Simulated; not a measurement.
Structure from Materials Project entry mp-2434 (possibly hypothetical), not relaxed further.

A run on SrTl: DFT, PBEsol, all-electron LAPW, scalar-relativistic. The input:

```yaml
crystal:
  lattice:
    - [4.06285299, 0.0, 0.0]
    - [0.0, 4.06285299, 0.0]
    - [0.0, 0.0, 4.06285299]
  atoms:
    - { symbol: Sr, position: [0.0, 0.0, 0.0] }
    - { symbol: Tl, position: [0.5, 0.5, 0.5] }
kpoints:
  mp_grid: { grid: [10, 10, 10] }
scf:
  occupations: { method: fermi_dirac, width: 0.05 }
hamiltonian:
  xc: pbesol
  pseudopotentials:
    kind: all_electron
    lapw: { basis_error: 0.00025, muffin_tin_radii: { Tl: 1.97, Sr: 1.97 } }
output:
  forces: true
  stress: true
  eigenvalues: true
```

Task: Can this result be used?

Result: No. The input was rejected before any iteration. The typed spheres overlap: twice 1.970 Å exceeds the shortest distance, 3.519 Å; smaller radii, or none typed, cure it. It says:
```
Error: `kind: all_electron` solves this crystal on LAPW (the input types lapw, or this build lists no dataset of some species for it), and no LAPW basis is found for it: the given muffin-tin radii of Sr and Tl, or the smallest supported ones, add up to 3.940 Å, and 3.519 Å are free between these atoms; give smaller radii, or leave one out; where each species has a listed dataset, leave lapw and dirac_shells out and run without spin–orbit coupling, or set another kind (and leave the keys of all_electron out)
```
 The same cell converged in the base run, which differs by not having this change: all sphere radii typed as 1.97 A.
